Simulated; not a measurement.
## SrHfO3: field gradients at two levels of theory

Cell: an entry of the Crystallography Open Database (COD), ions relaxed with PBE at fixed cell.

```cif
data_SrHfO3
_symmetry_space_group_name_H-M 'Cmcm'
_symmetry_Int_Tables_number 63
_cell_length_a 8.1741
_cell_length_b 8.1974
_cell_length_c 8.1797
_cell_angle_alpha 90.000
_cell_angle_beta 90.000
_cell_angle_gamma 90.000
loop_
_atom_site_label
_atom_site_type_symbol
_atom_site_symmetry_multiplicity
_atom_site_Wyckoff_symbol
_atom_site_fract_x
_atom_site_fract_y
_atom_site_fract_z
Sr1 Sr 4 c 0.5000 0.4885 0.2500
Sr3 Sr 4 c 0.5000 0.9932 0.2500
Hf Hf 8 d 0.2500 0.2500 0.0000
O9 O 8 g 0.2956 0.2548 0.2500
O13 O 8 f 0.5000 0.7130 0.0435
O17 O 8 e 0.2904 0.0000 0.0000
```

One atom of each set is listed; the run and its k-mesh use a cell of 20 atoms with edges of 5.79, 5.79, 8.18 Å.

First run. Method: Kohn–Sham DFT, PBE, plane waves and PAW, scalar-relativistic, 420 eV cutoff, Γ-centred 4×4×3 k-points, Fermi–Dirac smearing 0.02 eV.

```csv
site,V_zz (10²¹ V/m²),η
Sr1,-8.84,0.64
Sr3,-2.82,0.97
Hf,4.29,0.64
O9,0.63,0.34
O13,-1.03,0.69
O17,-0.71,0.39
```

Second run. The same atoms and settings, except that spin–orbit coupling is included (fully relativistic PAW files).

(1) What does the second run give?

Answers

(1) 

| site | V_zz | η | change of V_zz |
| --- | --- | --- | --- |
| Sr1 | -8.84 | 0.64 | 0.00 |
| Sr3 | -2.82 | 0.97 | 0.00 |
| Hf | 4.32 | 0.64 | +0.03 |
| O9 | 0.60 | 0.22 | -0.03 |
| O13 | -1.05 | 0.60 | -0.02 |
| O17 | -0.65 | 0.43 | +0.06 |

The largest change of V_zz is on O17, from -0.71 to -0.65. In per cent, |V_zz| changes by 0 on Sr, +1 on Hf, -8 to +2 on O (all sites that start above 0.5).

The database positions were far from equilibrium, so the relaxed structure may not be the compound's real one.

Time and hardware: of two timed runs behind this (inputs of 20 atoms), the shorter took 2.2 min of wall time and the longer 6.2 min, on one thread of Intel Xeon Platinum 8488C (Sapphire Rapids). Launch command: `dft run input.yaml --threads 1 --pin off --max-ram 3072MiB --backend cpu --events-out ev --progress --plain --runs-dir out`. The hosts were shared, so the times are rough. The program was a development build.
